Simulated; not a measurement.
# Hf (P6_3/mmc): further runs, part 2 of 3

## Step 4: Elastic constants, PBEsol

Input file input.yaml:

```yaml
crystal:
  lattice:
    - [3.1967, 0.0, 0.0]
    - [-1.59835, 2.7684234083, 0.0]
    - [0.0, 0.0, 5.0578]
  atoms:
    - { symbol: Hf, position: [0.6666666667, 0.3333333333, 0.75] }
    - { symbol: Hf, position: [0.3333333333, 0.6666666667, 0.25] }
kpoints:
  mp_grid: { grid: [7, 7, 4] }
scf:
  occupations: { method: fermi_dirac, width: 0.05 }
hamiltonian:
  xc: pbesol
  pseudopotentials: { kind: all_electron, lapw: { basis_error: 0.001 } }
output:
  forces: true
  stress: true
elastic:
  mode: clamped_ion
  stencil: two_point
```

Potentials or basis: all-electron LAPW, scalar-relativistic.

On the command line:

```
> dft run input.yaml --threads 1 --pin off --max-ram 3072MiB --backend cpu --events-out ev --progress --plain --runs-dir out
```

Output:

```text
Warning: RAYON_NUM_THREADS=1 ignored (pool sized by the plan → 1); use --threads N
LAPW: plane waves up to 7.773 Å⁻¹, error target 1.0e-3 eV per atom; small_component_spin mean_spin; Hf in spheres of 1.518 Å, 36 of its electrons in bands, Dirac shells [] (how accurate: hamiltonian.pseudopotentials.lapw.basis_error, Limitations)
Engine: dft, aarch64-unknown-linux-gnu
Pseudopotentials: kind: all_electron
Pseudopotential: Hf, LAPW, valence charge 36, lapw/all_electron/scalar/gaussian/Hf, Koelling and Harmon's equation, gaussian nucleus
Functional definition: PBEsol
  exchange = pbesol_x
  correlation = pbesol_c
Crystal: 2 atoms, lattice volume = 44.761 Å³
Basis set: ecut = 230.21867301513734 eV, 337 PW (Γ), exchange–correlation at level 2
Bands: 44, of which v1, the nominal top of the filled ones, is band 36 counted from 1 (35 counted from 0)
Symmetry: 24 space group operations
Space group: P63/mmc (ITA 194), of the structure as read, at distance tolerance 3.6e-5 Å
k-points: 24 of 196
Non-local potential: Hf, projectors of the file, none
Initial density: superposition of atomic densities (chi_scale 0.1, normalization cell)
Initial wavefunctions: plane waves of lowest kinetic energy (no species holds an atomic orbital)
Functional: x = pbesol(κ = 0.804, μ = 0.12345679012345678), c = pbesol(β = 0.046)
iter 1 solved again at ethr=3.66e-4 eV; its pass at ethr=1.00e-1 eV (dr2=2.63e-1 eV) is discarded
SCF iter   1: F=—  HF=-820254.120031 eV  |F-HF|=—  |Δ(HF+E_count)|=         —  Δρ=2.53e-2  dr2=2.64e-1  ethr=3.66e-4  ⟨swp⟩=2.4  Hψ=6505  notcnv=0
preconditioner: auto → Resta (q_TF=auto, 2.953 Å⁻¹)  ε∞=5.6  [insulator: Δε(μ)=0.137 eV  Ē_g=17.892 eV  σ=0.050 eV  W_gap=0.50  n_scr=22 (ndim 8)  ℏωp=38.5 eV  f_vac=0.000  D(μ)=0.96/eV (n_scr^D=2)  ε∞_Penn≈5.6]
SCF iter   2: F=—  HF=-820253.907363 eV  |F-HF|=—  |Δ(HF+E_count)|=   2.13e-1  Δρ=1.43e-2  dr2=9.58e-2  ethr=3.66e-4  ⟨swp⟩=2.0  Hψ=3336  notcnv=0
preconditioner: auto → Kerker (q_TF=auto, 2.953 Å⁻¹)  [metal: Δε(μ)=0.111 eV  Ē_g=18.653 eV  σ=0.050 eV  W_gap=0.46  n_scr=22 (ndim 8)  ℏωp=38.5 eV  f_vac=0.000  D(μ)=1.11/eV (n_scr^D=2)]
SCF iter   3: F=—  HF=-820253.875296 eV  |F-HF|=—  |Δ(HF+E_count)|=   3.21e-2  Δρ=1.02e-2  dr2=5.13e-2  ethr=1.33e-4  ⟨swp⟩=2.0  Hψ=3159  notcnv=0
SCF iter   4: F=—  HF=-820253.850917 eV  |F-HF|=—  |Δ(HF+E_count)|=   2.44e-2  Δρ=5.15e-3  dr2=1.47e-2  ethr=7.13e-5  ⟨swp⟩=2.0  Hψ=3043  notcnv=0
iter 5 solved again at ethr=9.61e-7 eV; its pass at ethr=2.04e-5 eV (dr2=6.92e-4 eV) is discarded
SCF iter   5: F=—  HF=-820253.849823 eV  |F-HF|=—  |Δ(HF+E_count)|=         —  Δρ=1.10e-3  dr2=6.92e-4  ethr=9.61e-7  ⟨swp⟩=2.0  Hψ=5308  notcnv=0
the basis was enlarged: its passes take 88.9 KiB over the memory plan, 1 of 1 planned eigensolver slots
SCF iter   6: F=—  HF=-820253.849875 eV  |F-HF|=—  |Δ(HF+E_count)|=   5.20e-5  Δρ=3.58e-4  dr2=6.45e-5  ethr=9.61e-7  ⟨swp⟩=2.0  Hψ=3159  notcnv=0
SCF iter   7: F=—  HF=-820253.849871 eV  |F-HF|=—  |Δ(HF+E_count)|=   3.90e-6  Δρ=9.13e-5  dr2=5.39e-6  ethr=8.96e-8  ⟨swp⟩=2.0  Hψ=3159  notcnv=0
SCF iter   8: F=—  HF=-820253.849870 eV  |F-HF|=—  |Δ(HF+E_count)|=   8.27e-7  Δρ=2.28e-5  dr2=2.83e-7  ethr=7.49e-9  ⟨swp⟩=2.0  Hψ=3159  notcnv=0
SCF iter   9: F=—  HF=-820253.849870 eV  |F-HF|=—  |Δ(HF+E_count)|=   7.54e-8  Δρ=5.88e-6  dr2=1.62e-8  ethr=3.93e-10  ⟨swp⟩=2.0  Hψ=3159  notcnv=0
SCF iter  10: F=—  HF=-820253.849870 eV  |F-HF|=—  |Δ(HF+E_count)|=   3.84e-9  Δρ=1.22e-6  dr2=5.26e-10  ethr=2.25e-11  ⟨swp⟩=2.0  Hψ=3161  notcnv=0
[... 107 lines left out ...]
  E_electrostatic = -1716274.858980  (all electrons and nuclei)
  E_smearing   = -0.012666  (= −TS)
  E_closure    = 0.000000  (closes the sum)
  E_atoms      = -820238.075759  (free atoms, spherical and without spin; not in F)
  Σ components = -820253.849870   (vs F -820253.849870, Δ=0.00e0)
  Basis errors (estimates in eV, not in F): energy 2.5e-4 per atom: plane waves 2.1e-4 (1.1e-4 summed), levels above the bands 3.0e-68, relativity 4.0e-8, radial functions 4.5e-5, core shells 4.5e-7; eigenvalues (radial functions only) 3.6e-7; not estimated: angular momenta, meshes, grids; target (lapw.basis_error) 1.0e-3; muffin-tin radii Hf 1.518 Å
--- Forces (eV/Å), atoms counted from 1 ---
  atom   1  Hf    -0.00000000     0.00000000     0.00000000
  atom   2  Hf    -0.00000000    -0.00000000    -0.00000000
  max |Σ_I F_I| component: 1.48e-16 eV/Å
--- Stress (GPa, compression-positive) ---
       -3.919823      -0.000000      -0.000000
       -0.000000      -3.919823      -0.000000
       -0.000000      -0.000000      -2.679086
  P = ⅓ Tr σ = -3.5062 GPa (-35.062 kbar)
--- Band table (eV; the first three rows and the last of 24) ---
  k-point 0: bands = ["-181.0811", "-181.0811", "-181.0811", "-181.0811", "-181.0751", "-181.0751", "-181.0593", "-181.0593", "-181.0593", "-181.0593", "-41.8335", "-41.7620", "-10.9637", "-10.2326", "-10.2326", "-10.1035", "-10.1035", "-10.0899", "8.1934", "8.2169", "8.2230", "8.2230", "8.2239", "8.2277", "8.2277", "8.2353", "8.2353", "8.2485", "8.2661", "8.2661", "8.2985", "8.3021", "12.6728", "16.3331", "20.7201", "21.2045", "21.2045", "21.4936", "22.0244", "22.0244", "22.6688", "22.6688", "25.3779", "25.3779"]
  k-point 1: bands = ["-181.0811", "-181.0811", "-181.0811", "-181.0811", "-181.0751", "-181.0751", "-181.0593", "-181.0593", "-181.0593", "-181.0593", "-41.8231", "-41.7726", "-10.8431", "-10.2260", "-10.2138", "-10.2138", "-10.1226", "-10.1226", "8.1940", "8.2092", "8.2092", "8.2156", "8.2226", "8.2226", "8.2249", "8.2470", "8.2495", "8.2495", "8.2719", "8.2719", "8.2990", "8.3015", "13.2332", "15.9735", "20.1549", "21.0036", "21.0036", "21.0344", "21.6264", "21.6264", "23.4679", "23.4679", "25.4850", "25.4850"]
  k-point 2: bands = ["-181.0811", "-181.0811", "-181.0811", "-181.0811", "-181.0751", "-181.0751", "-181.0593", "-181.0593", "-181.0593", "-181.0593", "-41.7979", "-41.7979", "-10.5422", "-10.5422", "-10.1683", "-10.1683", "-10.1683", "-10.1683", "8.2017", "8.2017", "8.2086", "8.2086", "8.2086", "8.2086", "8.2385", "8.2385", "8.2684", "8.2684", "8.2684", "8.2684", "8.3003", "8.3003", "14.6478", "14.6478", "20.2066", "20.2066", "21.0923", "21.0923", "21.0923", "21.0923", "24.8275", "24.8275", "24.8275", "24.8275"]
  k-point 23: bands = ["-181.0811", "-181.0811", "-181.0811", "-181.0811", "-181.0751", "-181.0751", "-181.0593", "-181.0593", "-181.0593", "-181.0593", "-41.7587", "-41.7587", "-10.7825", "-10.7825", "-10.5208", "-10.5208", "-10.2359", "-10.2359", "8.2190", "8.2190", "8.2253", "8.2253", "8.2334", "8.2334", "8.2387", "8.2387", "8.2445", "8.2445", "8.2498", "8.2498", "8.2789", "8.2789", "17.7776", "17.7776", "19.0659", "19.0659", "19.8488", "19.8488", "22.4062", "22.4062", "25.4308", "25.4308", "27.8369", "27.8369"]
--- Elastic constants: 3 strain directions × 2 members + reference (group order 24) ---
  dense FFT box of the reference and of every strained cell: 16×16×30
  strains applied: 11, 33, 23; error gains: componentwise 1.00 (the most a stress slope's error grows in a printed constant), spectral 1.41 (1 for all six strains in a standard setting)
  C = ∂σ_k/∂η_j (tension-positive GPa; Voigt order 11 22 33 23 13 12):
       184.080     57.424     63.342     -0.000      0.000      0.000
        57.424    184.080     63.342     -0.000      0.000      0.000
        64.566     64.566    189.264     -0.000      0.000      0.000
         0.000     -0.000      0.000     53.081     -0.000     -0.000
        -0.000      0.000      0.000     -0.000     53.081      0.000
        -0.000      0.000     -0.000     -0.000      0.000     63.328
  reference stress σ⁰ (GPa):      3.920      3.920      2.679      0.000      0.000      0.000
  no Pulay correction (none for the plane-wave cutoff is built on LAPW): the batch's stresses and constants are at fixed plane waves
  C* (energy form; C + prestress term) asymmetry max|C*_kj − C*_jk| = 1.677e-2 GPa — a small one proves nothing (zero by symmetry where the batch's group is 432, −43m or m−3m); a large one is finite-difference/SCF noise where every solve meets its electron count
  moduli (Voigt/Reuss/Hill, GPa): K = 103.12/103.04/103.08   G = 58.70/58.31/58.51   E = 147.60   ν = 0.261
  mechanically stable: yes (min eigenvalue of sym C = 53.08 GPa)
  where every solve meets its electron count the energy-path curvature estimates C_jj along a normal strain and C_jj − ¼(σ⁰_aa + σ⁰_bb) along a shear (ab), closely only under elastic.basis: deformed
  strain η (Voigt 11):  stress-route row diagonal C_11 = 184.08 GPa, energy-path curvature d²(F+E_count)/dδ²/Ω₀ = 184.08 GPa
         δ    σ_11 (GPa)             F (eV)   n_scf  n_hpsi   n_pw
    -2.000e-3       3.5489     -820253.8519570      11   85801    364
     2.000e-3       4.2853     -820253.8475777      10   79700    364
  strain η (Voigt 33):  stress-route row diagonal C_33 = 189.26 GPa, energy-path curvature d²(F+E_count)/dδ²/Ω₀ = 189.30 GPa
         δ    σ_33 (GPa)             F (eV)   n_scf  n_hpsi   n_pw
    -2.000e-3       2.3012     -820253.8512615       9   36779    364
     2.000e-3       3.0583     -820253.8482674      10   40010    364
  strain η (Voigt 23):  stress-route row diagonal C_44 = 53.08 GPa, energy-path curvature d²(F+E_count)/dδ²/Ω₀ = 51.44 GPa
         δ    σ_23 (GPa)             F (eV)   n_scf  n_hpsi   n_pw
    -2.000e-3      -0.1062     -820253.8498415       8   84763    364
     2.000e-3       0.1062     -820253.8498415       8   84757    364
```

elastic.tsv:

```text
[... 16 lines left out ...]
6	-1.1826830366e-15	3.5356102593e-15	-5.0804724435e-47	-1.3084386387e-31	0.0000000000e0	6.3327764767e1	-1.0205552538e-15	3.6977380421e-15	1.6212778281e-16	-1.3084386387e-31	0.0000000000e0	6.3327764767e1	nan	nan	nan	nan	nan	nan
```

elastic_members.tsv:

```text
# convention: tension-positive GPa; Voigt order 11 22 33 23 13 12; engineering shear strains; stresses and constants hold the Pulay correction, whose part of sigma0, of c and of each member's stress the lines and columns named pulay_correction_..._gpa give (of c_energy it is that of c and, on the columns of strains 1 to 3, that of sigma0; of a layer's constants it is that of c in the plane, times a tenth of its plane spacing in ang); where a line pulay_correction_withheld stands none holds it
[... 18 lines left out ...]
3	-2.0000000000e-3	3.9202612268e0	3.9191235936e0	2.6791225515e0	-1.0616056062e-1	0.0000000000e0	0.0000000000e0	-8.2025384984e5	-8.2025384351e5	8	84763	364	nan	nan	0.0000000000e0	nan	nan	nan	nan	nan	nan	nan	0.0000000000e0
3	2.0000000000e-3	3.9202604751e0	3.9191243332e0	2.6791226424e0	1.0616188381e-1	0.0000000000e0	0.0000000000e0	-8.2025384984e5	-8.2025384351e5	8	84757	364	nan	nan	0.0000000000e0	nan	nan	nan	nan	nan	nan	nan	0.0000000000e0
```

It took 2 min on 1 thread of Arm Neoverse V1, shared host; peak memory 0.4 GiB.

Results:

- Free energy: -820253.8499 eV
- Pressure: -3.5 GPa
- Band gap on the k mesh: none (metal or under the smearing width)
- Voigt bulk modulus: 103 GPa

Elastic tensor in Voigt notation (GPa, ions clamped, in the Cartesian axes of the cell as first typed):
```
184  57  63   0   0   0
 57 184  63   0   0   0
 65  65 189   0   0   0
  0   0   0  53   0   0
  0   0   0   0  53   0
  0   0   0   0   0  63
```

Caveat: the k mesh is thin for a metal, which can move the energy by tens of meV per atom; a metal's response needs a denser mesh; the cell is more than 3 GPa from zero pressure, which shifts response properties; elastic constants of metals need much finer meshes, so these are rough. The run has no spin-orbit coupling, so splittings on Hf are missing.

(Part 2 of 3 ends here.)
